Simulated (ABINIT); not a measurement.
# NbB2 (P6/mmm) in ABINIT: notebook

One crystal, NbB2, is run at these levels: revPBE+D3(BJ), LDA, PBE; tasks: relaxation of cell and atoms, single point.

All numbers are computed with ABINIT 10.8.3 (patched build); they aren't measurements. Logs are shortened: lines on timing, memory, paths and dates and some standing lists are left out, and cuts for length are marked. The log counts tension as positive stress, the text compression.

**1. The crystal as given**

The structure is hexagonal, space group P6/mmm (No. 191). Conventional cell: a = 3.086 Å, b = 3.086 Å, c = 3.306 Å, α = 90.00°, β = 90.00°, γ = 120.00°. Nb (site symmetry 6/mmm) is surrounded by 12 B at 2.43 Å. Around B (site symmetry -6m2) lie 3 B at 1.78 Å.

**2. Relaxation of cell and atoms, revPBE+D3(BJ)**

run.abi

```
# Pseudopotentials
pp_dirpath "./"
pseudos "Nb.GGA_PBE-JTH.xml, B.GGA_PBE-JTH.xml"

# Structure
acell 3*1.0
rprim
     5.8316948206     0.0000000000     0.0000000000
    -2.9158474103     5.0503958618     0.0000000000
     0.0000000000     0.0000000000     6.2474345680
ntypat 2
znucl 41 5
natom 3
typat 1 2 2
xred
     0.0000000000     0.0000000000     0.0000000000
     0.6666666667     0.3333333333     0.5000000000
     0.3333333333     0.6666666667     0.5000000000
chkprim 0
chksymtnons 0
tolsym 1.0e-6

# Plane-wave basis
ecut 15.0
pawecutdg 30.0
pawovlp 30

# k points
kptopt 1
ngkpt 10 10 8
nshiftk 1
shiftk 0.0 0.0 0.0

# Exchange and correlation
ixc 14
vdw_xc 7

# Bands and occupations
nband 14
occopt 3
tsmear 0.05 eV

# SCF cycle
nstep 100
tolvrs 1.0e-9

# Output
iomode 3
prtwf 0
prtden 0
prteig 0
prtebands 0
enunit 2

# Relaxation
ionmov 2
ntime 60
tolmxf 0.0002
optcell 2
dilatmx 1.08
ecutsm 0.5
```

Potentials or basis: JTH PAW PBE v2.0.

Command:

```
$ abinit run.abi > log 2>&1
```

run.abo:

```text
.Version 10.8.3 of ABINIT
 Symmetries : space group P6/m m m (#191); Bravais hP (primitive hexag.)
================================================================================
 Values of the parameters that define the memory need of the present run
     intxc =       0    ionmov =       2      iscf =      17    lmnmax =      18
     lnmax =       6     mgfft =      24  mpssoang =       3    mqgrid =    3001
     natom =       3  nloc_mem =       2    nspden =       1   nspinor =       1
    nsppol =       1      nsym =      24    n1xccc =       1    ntypat =       2
    occopt =       3   xclevel =       2
       mpw =         666          nfft =       13824          nkpt =          70
 PAW method is used; the additional fine FFT grid is defined by:
   mgfftf=        36    nfftf =     36864
================================================================================
================================================================================

--------------------------------------------------------------------------------
------------- Echo of variables that govern the present computation ------------
--------------------------------------------------------------------------------
 -outvars: echo values of preprocessed input variables --------
            acell      1.0000000000E+00  1.0000000000E+00  1.0000000000E+00 Bohr
              amu      9.29063800E+01  1.08110000E+01
          chkprim           0
      chksymtnons           0
          dilatmx      1.08000000E+00
             ecut      1.50000000E+01 Hartree
           ecutsm      5.00000000E-01 Hartree
           enunit           2
           ionmov           2
                       outvar_i_n : Printing only first  50 k-points.
              ixc          14
                       outvar_i_n : Printing only first  50 k-points.
         kptrlatt       10    0    0      0   10    0      0    0    8
          kptrlen      4.99794765E+01
            natom           3
            nband          14
            ngfft          24      24      24
          ngfftdg          32      32      36
             nkpt          70
            nstep         100
             nsym          24
            ntime          60
           ntypat           2
                       prtocc : prtvol=0, do not print more k-points.
           occopt           3
          optcell           2
        pawecutdg      3.00000000E+01 Hartree
          pawovlp      3.0000000000E+01
         pawxcdev           0
           prtden           0
        prtebands           0
           prteig           0
            prtwf           0
            rprim      5.8316948206E+00  0.0000000000E+00  0.0000000000E+00
                      -2.9158474103E+00  5.0503958618E+00  0.0000000000E+00
                       0.0000000000E+00  0.0000000000E+00  6.2474345680E+00
          spgroup         191
           tolmxf      2.00000000E-04
           tolsym      1.00000000E-06
           tolvrs      1.00000000E-09
           tsmear      1.83746611E-03 Hartree
            typat      1  2  2
           useylm           1
           vdw_xc           7
                       outvars : Printing only first  50 k-points.
           xangst      0.0000000000E+00  0.0000000000E+00  0.0000000000E+00
                       1.5429999990E+00  8.9085146476E-01  1.6529999989E+00
                       3.1119501024E-17  1.7817029295E+00  1.6529999989E+00
            xcart      0.0000000000E+00  0.0000000000E+00  0.0000000000E+00
                       2.9158474103E+00  1.6834652873E+00  3.1237172840E+00
                       5.8807334110E-17  3.3669305745E+00  3.1237172840E+00
             xred      0.0000000000E+00  0.0000000000E+00  0.0000000000E+00
                       6.6666666667E-01  3.3333333333E-01  5.0000000000E-01
                       3.3333333333E-01  6.6666666667E-01  5.0000000000E-01
            znucl       41.00000    5.00000

================================================================================

 chkinp: Checking input parameters for consistency.

================================================================================
== DATASET  1 ==================================================================

--- !DatasetInfo
iteration_state: {dtset: 1, }
dimensions: {natom: 3, nkpt: 70, mband: 14, nsppol: 1, nspinor: 1, nspden: 1, mpw: 666, }
cutoff_energies: {ecut:  15.0, pawecutdg:  30.0, }
electrons: {nelect:   1.90000000E+01, charge:   0.00000000E+00, occopt:   3.00000000E+00, tsmear:   1.83746611E-03, }
meta: {optdriver: 0, ionmov: 2, optcell: 2, iscf: 17, paral_kgb: 0, }
...
[... 40 lines left out ...]
--------------------------------------------------------------------------------

================================================================================

=== [ionmov= 2] Broyden-Fletcher-Goldfarb-Shanno method (forces)
================================================================================

--- Iteration: ( 1/60) Internal Cycle: (1/1)
--------------------------------------------------------------------------------

---SELF-CONSISTENT-FIELD CONVERGENCE--------------------------------------------
[... 610 lines left out ...]
 Difference of energy with previous step (new-old):
           Absolute (Ha)=-5.68963E-08
           Relative     =-8.98404E-10

 At Broyd/MD step   6, gradients are converged :
  max grad (force/stress) = 4.5300E-05 < tolmxf= 2.0000E-04 ha/bohr (free atoms)

================================================================================

 ----iterations are completed or convergence reached----

 Mean square residual over all n,k,spin=   47.213E-10; max=  23.159E-07
 reduced coordinates (array xred) for    3 atoms
       0.000000000000      0.000000000000      0.000000000000
       0.666666666667      0.333333333333      0.500000000000
       0.333333333333      0.666666666667      0.500000000000
 rms dE/dt=  7.9333E-30; max dE/dt=  1.6829E-29; dE/dt below (all hartree)
    1       0.000000000000      0.000000000000      0.000000000000
    2       0.000000000000      0.000000000000      0.000000000000
    3      -0.000000000000      0.000000000000      0.000000000000

 cartesian coordinates (angstrom) at end:
    1      0.00000000000000     0.00000000000000     0.00000000000000
    2      1.53419567641504     0.88576828677520     1.63579268339706
    3      0.00000000000000     1.77153657355039     1.63579268339706

 cartesian forces (hartree/bohr) at end:
    1     -0.00000000000000    -0.00000000000000    -0.00000000000000
    2     -0.00000000000000    -0.00000000000000    -0.00000000000000
    3      0.00000000000000     0.00000000000000    -0.00000000000000
 frms,max,avg= 1.5798383E-30 2.9023483E-30   0.000E+00  0.000E+00  0.000E+00 h/b

 cartesian forces (eV/Angstrom) at end:
    1     -0.00000000000000    -0.00000000000000    -0.00000000000000
    2     -0.00000000000000    -0.00000000000000    -0.00000000000000
    3      0.00000000000000     0.00000000000000    -0.00000000000000
 frms,max,avg= 8.1238553E-29 1.4924475E-28   0.000E+00  0.000E+00  0.000E+00 e/A
 length scales=  5.798419303953  5.798419303989  6.182400340768 bohr
              =  3.068391352830  3.068391352849  3.271585366794 angstroms
 Fermi (or HOMO) energy (hartree) =   0.56573   Average Vxc (hartree)=  -0.48401
 Eigenvalues (hartree) for nkpt=  70  k points:
 kpt#   1, nband= 14, wtk=  0.00125, kpt=  0.0000  0.0000  0.0000 (reduced coord)
  -1.48213   -0.60744   -0.58955   -0.58955    0.03155    0.40215    0.40215    0.40359
   0.44994    0.61532    0.61532    0.68798    0.68798    0.72691
      occupation numbers for kpt#   1
   2.00000    2.00000    2.00000    2.00000    2.00000    2.00000    2.00000    2.00000
   2.00000    0.00000    0.00000    0.00000    0.00000    0.00000
 prteigrs : prtvol=0 or 1, do not print more k-points.

 Fermi (or HOMO) energy (eV) =  15.39428   Average Vxc (eV)= -13.17059
 Eigenvalues (   eV  ) for nkpt=  70  k points:
 kpt#   1, nband= 14, wtk=  0.00125, kpt=  0.0000  0.0000  0.0000 (reduced coord)
 -40.33094  -16.52940  -16.04244  -16.04244    0.85844   10.94292   10.94292   10.98215
  12.24339   16.74369   16.74369   18.72079   18.72079   19.78017
 prteigrs : prtvol=0 or 1, do not print more k-points.

--- !EnergyTerms
iteration_state     : {dtset: 1, itime: 6, icycle: 1, }
comment             : Components of total free energy in Hartree
kinetic             :  1.69019502158766E+01
hartree             :  8.95738111084444E+00
xc                  : -9.01287120899956E+00
Ewald energy        : -5.77280641757338E+01
psp_core            :  2.53840165572335E+00
local_psp           : -3.99831452574502E+01
PAW spherical_terms :  1.50950204729993E+01
VdWaals_dft_d       : -9.87889423738506E-02
internal            : -6.33301161291137E+01
'-kT*entropy'       : -3.52507865428438E-04
total_energy        : -6.33304686369791E+01
total_energy_eV     : -1.72330984321983E+03
...

--- !EnergyTermsDC
iteration_state     : {dtset: 1, itime: 6, icycle: 1, }
comment             : '"Double-counting" decomposition of free energy'
band_energy         : -2.89392650084975E+00
Ewald energy        : -5.77280641757338E+01
psp_core            :  2.53840165572335E+00
xc_dc               : -7.17202644020052E+00
PAW spherical_terms :  2.02428169373819E+00
VdWaals_dft_d       : -9.87889423738506E-02
internal            : -6.33301227096964E+01
'-kT*entropy'       : -3.52507865428438E-04
total_energy_dc     : -6.33304752175619E+01
total_energy_dc_eV  : -1.72331002228660E+03
...

--- !EnergyTermsWithPAWCore
iteration_state     : {dtset: 1, itime: 6, icycle: 1, }
comment             : 'Components of total free energy, including PAW core contributions'
Total energy        : -3.87009779686147E+03
Total energy DC     : -3.87009780344206E+03
Total energy (eV)   : -1.05310725960118E+05
Total energy DC (eV): -1.05310726139184E+05
...

 Cartesian components of stress tensor (hartree/bohr^3)
  sigma(1 1)= -3.03090539E-07  sigma(3 2)=  0.00000000E+00
  sigma(2 2)= -3.03090775E-07  sigma(3 1)=  0.00000000E+00
  sigma(3 3)= -4.53001551E-07  sigma(2 1)=  0.00000000E+00

-Cartesian components of stress tensor (GPa)         [Pressure=  1.0387E-02 GPa]
- sigma(1 1)= -8.91723153E-03  sigma(3 2)=  0.00000000E+00
- sigma(2 2)= -8.91723848E-03  sigma(3 1)=  0.00000000E+00
- sigma(3 3)= -1.33277658E-02  sigma(2 1)=  0.00000000E+00

== END DATASET(S) ==============================================================
================================================================================

 -outvars: echo values of variables after computation  --------
            acell      5.7984193040E+00  5.7984193040E+00  6.1824003408E+00 Bohr
           etotal     -6.3330475218E+01
            fcart     -0.0000000000E+00 -0.0000000000E+00 -0.0000000000E+00
                      -2.9023483406E-30 -1.6756715957E-30 -0.0000000000E+00
                       2.9023483406E-30  1.6756715957E-30 -0.0000000000E+00
            rprim      1.0000000000E+00  0.0000000000E+00  0.0000000000E+00
                      -5.0000000000E-01  8.6602540379E-01  0.0000000000E+00
                       0.0000000000E+00  0.0000000000E+00  1.0000000000E+00
           strten     -3.0309053932E-07 -3.0309077534E-07 -4.5300155101E-07
                       0.0000000000E+00  0.0000000000E+00  0.0000000000E+00
           xangst      2.3489580435E-31  7.9206833723E-31  0.0000000000E+00
                       1.5341956764E+00  8.8576828678E-01  1.6357926834E+00
                       3.3400278730E-17  1.7715365736E+00  1.6357926834E+00
             xred      2.2558943514E-31  2.9807206130E-31  0.0000000000E+00
                       6.6666666667E-01  3.3333333333E-01  5.0000000000E-01
                       3.3333333333E-01  6.6666666667E-01  5.0000000000E-01
 Calculation completed.
```

Run time: 78 s. Hardware: 1 thread of Arm Neoverse V2, shared host; peak memory 0.12 GiB.

Results:

```yaml
Free_energy: -1723.3100 eV
Band_gap_on_the_k_mesh: none (metal or under the smearing width)
```

Levels at points of the mesh, in eV from the Fermi level:
```csv
k point,band 6,band 7,band 8,band 9,band 10,band 11,band 12,band 13
"(0.00, 0.00, 0.00)",-4.45,-4.45,-4.41,-3.15,1.35,1.35,3.33,3.33
"(0.50, 0.00, 0.00)",-9.92,-5.34,-4.61,-4.32,0.38,1.79,2.70,3.34
"(0.00, 0.00, 0.50)",-8.74,-2.02,-2.02,-1.84,-1.84,-1.19,-1.19,0.77
"(0.50, 0.00, 0.50)",-8.27,-6.43,-5.97,-3.40,2.33,3.10,3.67,5.31
```

Caveat: the cutoff is too short for stress, so the log's stress isn't used; the PAW data sets were made with another functional, which shifts forces and pressure a little; pairwise dispersion overbinds metals, which lowers pressure and volume; the atomic spheres overlap.

**3. Single point, LDA**

run.abi

```
# Pseudopotentials
pp_dirpath "./"
pseudos "Nb.LDA_PW-JTH.xml, B.LDA_PW-JTH.xml"

# Structure
acell 3*1.0 Angstrom
rprim
     3.0860000000     0.0000000000     0.0000000000
    -1.5430000000     2.6725543961     0.0000000000
     0.0000000000     0.0000000000     3.3060000000
ntypat 2
znucl 41 5
natom 3
typat 1 2 2
xred
     0.0000000000     0.0000000000     0.0000000000
     0.6666666667     0.3333333333     0.5000000000
     0.3333333333     0.6666666667     0.5000000000

# Plane-wave basis
ecut 15.0
pawecutdg 30.0

# k points
kptopt 1
ngkpt 13 13 10
nshiftk 1
shiftk 0.0 0.0 0.0

# Exchange and correlation
ixc 7

# Bands and occupations
nband 14
occopt 3
tsmear 0.05 eV

# SCF cycle
nstep 100
tolvrs 1.0e-9

# Output
iomode 3
prtwf 0
prteig 0
prtebands 0
enunit 2
prtden 1
prtvha 1
prtvclmb 1
prtpot 1
```

Potentials or basis: JTH PAW LDA v2.0.

Command:

```
$ abinit run.abi > log 2>&1
```

run.abo:

```text
.Version 10.8.3 of ABINIT
 Symmetries : space group P6/m m m (#191); Bravais hP (primitive hexag.)
================================================================================
 Values of the parameters that define the memory need of the present run
     intxc =       0    ionmov =       0      iscf =      17    lmnmax =      18
     lnmax =       6     mgfft =      24  mpssoang =       3    mqgrid =    3001
     natom =       3  nloc_mem =       2    nspden =       1   nspinor =       1
    nsppol =       1      nsym =      24    n1xccc =       1    ntypat =       2
    occopt =       3   xclevel =       1
       mpw =         523          nfft =       13824          nkpt =         126
 PAW method is used; the additional fine FFT grid is defined by:
   mgfftf=        32    nfftf =     28800
================================================================================
================================================================================

[... 275 lines left out ...]
================================================================================

 -outvars: echo values of variables after computation  --------
            acell      1.8897261259E+00  1.8897261259E+00  1.8897261259E+00 Bohr
           etotal     -6.3565078457E+01
            fcart      9.6192920189E-31  5.5537008365E-31 -0.0000000000E+00
                      -4.8096460094E-30 -1.2773511924E-29 -0.0000000000E+00
                       3.8477168076E-30  1.2218141840E-29 -0.0000000000E+00
            rprim      3.0860000000E+00  0.0000000000E+00  0.0000000000E+00
                      -1.5430000000E+00  2.6725543961E+00  0.0000000000E+00
                       0.0000000000E+00  0.0000000000E+00  3.3060000000E+00
           strten      1.8926477237E-04  1.8926477215E-04  2.3682877042E-04
                       0.0000000000E+00  0.0000000000E+00  0.0000000000E+00
           xangst      0.0000000000E+00  0.0000000000E+00  0.0000000000E+00
                       1.5430000000E+00  8.9085146537E-01  1.6530000000E+00
                       3.1119500753E-17  1.7817029307E+00  1.6530000000E+00
             xred      0.0000000000E+00  0.0000000000E+00  0.0000000000E+00
                       6.6666666667E-01  3.3333333333E-01  5.0000000000E-01
                       3.3333333333E-01  6.6666666667E-01  5.0000000000E-01
 Calculation completed.
```

Wall time 22 s (1 thread of Arm Neoverse V2, shared host); peak memory 0.11 GiB.

What came out:

| Item | Value |
| --- | --- |
| Free energy | -1729.6939 eV |
| Band gap on the k mesh | none (metal or under the smearing width) |

Levels at points of the mesh, in eV from the Fermi level:
```tsv
k point	band 6	band 7	band 8	band 9	band 10	band 11	band 12	band 13
(0.00, 0.00, 0.00)	-4.36	-4.36	-4.34	-3.17	1.28	1.28	3.12	3.12
(0.00, 0.00, 0.50)	-8.63	-2.00	-2.00	-1.77	-1.77	-1.19	-1.19	0.61
```

Caveat: the cutoff is too short for stress, so the log's stress isn't used; the atomic spheres overlap.

**4. Single point, PBE**

run.abi

```
# Pseudopotentials
pp_dirpath "./"
pseudos "Nb.GGA_PBE-JTH.xml, B.GGA_PBE-JTH.xml"

# Structure
acell 3*1.0
rprim
     5.8316948206     0.0000000000     0.0000000000
    -2.9158474103     5.0503958618     0.0000000000
     0.0000000000     0.0000000000     6.2474345680
ntypat 2
znucl 41 5
natom 3
typat 1 2 2
xred
     0.0000000000     0.0000000000     0.0000000000
     0.6666666667     0.3333333333     0.5000000000
     0.3333333333     0.6666666667     0.5000000000

# Plane-wave basis
ecut 15.0
pawecutdg 30.0

# k points
kptopt 1
ngkpt 4 4 3
nshiftk 1
shiftk 0.0 0.0 0.0

# Exchange and correlation
ixc 11

# Bands and occupations
nband 14
occopt 3
tsmear 0.05 eV

# SCF cycle
nstep 100
tolvrs 1.0e-9

# Output
iomode 3
prtwf 0
prtden 0
prteig 0
prtebands 0
prtvol 2
```

Potentials or basis: JTH PAW PBE v2.0.

Command:

```
$ abinit run.abi > log 2>&1
```

It took 5.1 s on 1 thread of Arm Neoverse V2, shared host; peak memory 0.11 GiB.

It converged, with:

```yaml
Free_energy: -1723.1974 eV
Band_gap_on_the_k_mesh: none (metal or under the smearing width)
```

Levels at points of the mesh, in eV from the Fermi level:
```
           k point  band 5  band 6  band 7  band 8  band 9  band 10  band 11  band 12  band 13  band 14
(0.00, 0.00, 0.00)  -14.50   -4.46   -4.46   -4.45   -3.32     1.17     1.17     3.05     3.05     4.23
(0.50, 0.00, 0.00)  -10.72   -9.98   -5.40   -4.62   -4.40     0.22     1.60     2.53     3.12     5.93
```

Caveat: the k mesh is coarse (spacing up to 0.63 Å⁻¹), so the values aren't converged; the cutoff is too short for stress, so the log's stress isn't used; the atomic spheres overlap.

**5. The runs side by side**

| task | level | potentials or basis | cell | k mesh | cell freedom (optcell) | cutoff smearing ecutsm (Ha) | optimiser (ionmov) | force stop (Ha/bohr) | mesh quality | gap on the mesh (eV) |
| --- | --- | --- | --- | --- | --- | --- | --- | --- | --- | --- |
| relaxation of cell and atoms | revPBE+D3(BJ) | JTH PAW PBE v2.0 | relaxed | 10 × 10 × 8 | 2 | 0.5 | 2 | 0.0002 | not flagged | none |
| single point | LDA | JTH PAW LDA v2.0 | as given | 13 × 13 × 10 | - | - | - | - | not flagged | none |
| single point | PBE | JTH PAW PBE v2.0 | as given | 4 × 4 × 3 | - | - | - | - | coarse | none |

Alike in all rows: no spin polarisation; cutoff (eV) 408; smearing fermi-dirac 0.05 eV.

Caveats: some runs use coarse meshes; the atomic spheres overlap; the PAW data sets were made with another functional, which shifts forces and pressure a little (some runs); pairwise dispersion overbinds metals, which lowers pressure and volume (some runs).

Total energies depend on the potentials used, so only differences within one code and one set of settings carry meaning.
